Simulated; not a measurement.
## MgTi under changes of volume

One of the cells (19.122 Å³/atom); the others are scaled copies at fixed shape and fractional positions:

```xyz
4
Lattice="5.2482 -1.4948 0.0000 5.2482 1.4948 0.0000 -2.1446 0.0000 4.8749" Properties=species:S:1:pos:R:3 pbc="T T T"
Ti    7.9394    0.0000    2.6473
Ti    0.4124    0.0000    2.2276
Mg    4.5003    0.0000    4.6451
Mg    3.8515    0.0000    0.2298
```

The cell comes from a database or a generator and needn't be the stable form of this composition.

```yaml
Program: an electronic-structure code
Functional: PBE
Potentials_or_basis: built-in PAW
Cutoff: "420 eV (not typed: the program's choice for these potentials)"
k_mesh: 9 × 9 × 6
Occupations: fermi-dirac, width 0.05 eV
Spin: no spin polarisation
```

| volume (Å³/atom) | energy over the lowest point (meV/atom) | pressure (GPa) | largest force (eV/Å) |
| --- | --- | --- | --- |
| 17.975 | 20.58 | 5.5 | 0.147 |
| 18.357 | 9.72 | 3.7 | 0.100 |
| 18.740 | 2.98 | 2.0 | 0.089 |
| 19.122 | 0.00 | 0.5 | 0.082 |
| 19.504 | 0.44 | -0.8 | 0.076 |
| 19.887 | ? | ? | ? |
| 20.269 | 10.39 | -3.2 | 0.119 |

**Question.** What does the run at 19.887 Å³/atom give?

**Answer.** Energy over the lowest point 4.00 meV/atom; pressure -2.1 GPa; largest force 0.084 eV/Å.

Worked out: A Birch-Murnaghan fit of order 3 (a polynomial in V^(-2/3)) to the other rows has its minimum at 19.26 Å³/atom with B0 = V·E''(V) = 70 GPa and B' = 3.7 at fixed shape and positions, which overstates the stiffness. It gives 4.00 meV/atom at 19.887 Å³/atom, against the run's 4.00, and -dE/dV = -2.1 GPa, against -2.1.

Energies are extrapolated to zero smearing.

Cost: 7 timed runs behind this (PBE single point; inputs of 4 atoms) took 4 to 6.6 s of wall time each (median 4.8 s), on 2 threads of AMD EPYC 7R43 (Zen 3). Launch command: `dft run input.yaml --threads 2 --pin off --max-ram 5120MiB --backend cpu --events-out ev --progress --plain --runs-dir out`. The hosts were shared, and the program was a development build.
